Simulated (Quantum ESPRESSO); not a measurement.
TiSi:

```
Ti Si
1.0
     3.79895    0.00000    0.00000
     0.00000    1.80670    2.13948
     0.00000   -1.80670    2.13948
Ti Si
1 1
Cartesian
  0.0000 0.0000 0.1919
  1.8995 0.0000 2.3819
```

The cell comes from a database or a generator and needn't be the stable form of this composition.

Base run:

| Item | Value |
| --- | --- |
| Program | Quantum ESPRESSO 7.5 |
| Functional | LDA |
| Potentials or basis | GBRV 1.5 LDA |
| Cutoff | 612 eV |
| Density cutoff | 4898 eV |
| k mesh | 7 × 10 × 10 |
| Occupations | fermi-dirac, width 0.05 eV |
| Spin | no spin polarisation |

Its results: band gap on the k mesh none (metal or under the smearing width); pressure -8.0 GPa; largest force 0.033 eV/Å.

Q: The run is repeated on the same cell with these changes: functional from LDA to PBEsol; potentials or basis from GBRV 1.5 LDA to GBRV 1.5 PBEsol. What comes out?

A: Band gap on the k mesh none (metal or under the smearing width); pressure -4.5 GPa; largest force 0.042 eV/Å.

Wall-clock times with 2 atoms in the input: LDA band structure, 16 s; PBEsol band structure, 17 s. They ran on 2 MPI ranks of Arm Neoverse V2. The times give a sense of scale, and aren't a controlled comparison. The hosts were shared with other jobs.
